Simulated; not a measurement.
NaIrO3: computed properties

These are results of DFT PBEsol, scalar-relativistic, plane waves, PAW, not measurements.

Plane waves to 420 eV, a k mesh through Γ of 12×12×6 on the computed 10-atom cell and Gaussian smearing (0.10 eV); no spin polarisation.

The structure is relaxed at this level of theory with its symmetry kept. Whether it is the stable form of this composition wasn't checked.

The structure is orthorhombic, space group Cmcm (No. 63). Conventional cell: a = 3.072 Å, b = 10.230 Å, c = 7.131 Å, α = 90.00°, β = 90.00°, γ = 90.00°. Na (site symmetry m2m) has 8 O at 2.37 to 2.59 Å as nearest neighbours. Ir (site symmetry 2/m) is surrounded by 6 O at 1.93 to 1.97 Å. Around O (site symmetry m2m) lie 2 Ir at 1.93 Å. O (site symmetry m) has 2 Ir at 1.97 Å as nearest neighbours.

| Item | Value |
| --- | --- |
| Volume per atom | 11.20 Å³ |
| Formation energy from the elements' standard states (uncorrected) | -1.123 eV/atom |
| Kohn–Sham band gap | none (metal) |
| Density of states at the Fermi level | 5.48 states/eV per cell |
| Löwdin character within 0.5 eV of the Fermi level | Ir 5d 49 %, O 2p 48 % |
| Bulk modulus | 92 GPa |
| Its pressure derivative | 4.9 |
| Bader charges (e) | Na (2 in the cell) 0.88, Ir (2 in the cell) 1.87, O (2 in the cell) -0.93, O (4 in the cell) -0.91 |

Spin-orbit coupling is left out, which matters for the bands of heavy elements. Spin polarisation was left out, and a magnetic state may lie lower.

A ferromagnetic start lost its moments in a first run, so spin was left out; other magnetic orders weren't tried.

Run times: 12 of the runs behind this needed 2.2 s to 10 min of wall time each (median 2.6 min), on 1 to 4 threads of Arm Neoverse V1 or Intel Xeon Platinum 8259CL (Skylake/Cascade Lake), where recorded. Among them: PBEsol fixed-volume relaxation (7 runs), 1.8 to 4.9 min each on 2 threads; PBEsol cell relaxation, 10 min on 2 threads. Each time covers all that its run computed. Some hosts were shared, so the times are rough. The program was a development build.
